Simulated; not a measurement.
Structures of AlInAs2: which is lowest?

Plane-wave DFT with scalar-relativistic PAW potentials, cutoff 500 eV, Γ-centred meshes chosen by cell and gap, Gaussian smearing with energies taken to zero width. Every cell was relaxed (cell and atoms) in a run of its own, within the symmetry of its start. Functional: r2SCAN.

Relaxed structures (starts from databases or built by putting these elements on another compound's sites):
A. R3m, 4 atoms in the computed cell, a = 4.163 Å, c = 20.438 Å; sites (symmetry × multiplicity) Al 3m × 3, In 3m × 3, As 3m × 3 + 3m × 3; start: built
B. P-4m2, 4 atoms in the computed cell, a = 4.158 Å, c = 5.896 Å; sites (symmetry × multiplicity) In -4m2 × 1, Al -4m2 × 1, As 2mm. × 2; start: built

Task: Rank them by energy. Could pressure change the order?

Result:
| structure | group | E − E(lowest) (meV/atom) | V (Å³/atom) | gap on mesh (eV) |
| --- | --- | --- | --- | --- |
| B | P-4m2 | 0.0 | 25.49 | 1.19 |
| A | R3m | 12.4 | 25.56 | 1.06 |

B is lowest, 12 meV/atom under A. The two lowest differ in volume by under 3 %, too little for a first-order estimate of what pressure does to that pair (other pairs aren't weighed here); with rigid cells even 3 % in favour of the higher one would need about 3 GPa. Other structures may lie lower than all of these, and vibrations aren't counted.

Of two timed runs behind this (r2SCAN cell relaxation; inputs of 4 atoms), the shorter needed 62 s of wall time and the longer 16 min, on one thread of Arm Neoverse V1 or Intel Xeon 6975P-C (Granite Rapids). Launch command: `dft run input.yaml --threads 1 --pin off --max-ram 2560MiB --backend cpu --events-out ev --progress --plain --runs-dir out`. The hosts were shared with other jobs. The program was a development build.
